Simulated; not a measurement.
Band structure of CdNi3N

```
Cd Ni N
1.0
     3.84830    0.00000    0.00000
     0.00000    3.84830    0.00000
     0.00000    0.00000    3.84830
Cd Ni N
1 3 1
Direct
  0.00000 0.00000 0.00000
  0.00000 0.50000 0.50000
  0.50000 0.00000 0.50000
  0.50000 0.50000 0.00000
  0.50000 0.50000 0.50000
```

Atom numbers follow the list: Cd1, Ni2, Ni3, Ni4, N5.

The cell is COD entry 1563188, as deposited and not checked against the literature; nothing was relaxed.

Theory: DFT, PBE, all-electron LAPW, scalar-relativistic.

Sampling and basis: a Γ-centred 7×7×7 k mesh, Fermi–Dirac smearing of 0.05 eV, basis error target 1 meV/atom, spin-polarised from start moments Ni2 1.5, Ni3 1.5, Ni4 1.5 μB (the moments died away, and the run ended non-magnetic).

Points in fractions of the reciprocal vectors of this cell: Γ (0, 0, 0), X (0, 0.5, 0), M (0.5, 0.5, 0), R (0.5, 0.5, 0.5). The path joins them by straight lines in the order Γ–X–M–Γ–R–X–R–M; legs that retrace an earlier one aren't tabulated. Energies are in eV from the Fermi level.

Q: Is there a gap?

A: none: bands cross the Fermi level, a metal.

Q: List the levels between -20 and 10 eV at the symmetry points.

A: 
Γ: -16.91, -9.02 (×2), -8.74 (×3), -7.53, -4.95 (×3), -2.94 (×3), -2.30 (×2), -1.48 (×2), -1.06 (×3), -0.62 (×3), -0.43, 1.30, 3.82 (×3), 5.89 (×2)
X: -16.47, -8.95, -8.90, -8.80 (×2), -8.69, -7.72, -5.19 (×2), -4.68, -4.50, -2.95, -2.70 (×2), -1.67, -1.66, -1.57, -1.33 (×2), -1.16, -0.95, -0.62, -0.52 (×2), 1.51, 2.31, 5.19 (×2), 6.56, 7.45, 8.98 (×2)
M: -16.05, -8.86, -8.78, -8.72 (×2), -8.42, -7.58 (×2), -5.81, -4.63, -3.31 (×2), -2.43, -2.01 (×2), -1.95 (×2), -1.32, -1.31, -1.29, -1.01, -0.22, -0.16 (×2), 0.10, 3.89 (×2), 3.92, 8.32 (×2), 8.52, 9.19
R: -15.60, -9.26 (×3), -8.46 (×2), -7.12 (×3), -4.52, -1.96 (×3), -1.92 (×3), -1.48 (×3), -0.90 (×2), -0.60 (×3), 1.00 (×3), 3.03, 8.14 (×3), 9.43

The run behind this (5 atoms in its input) needed 69 s (wall time) on 2 threads (processor not recorded). The program was a development build.
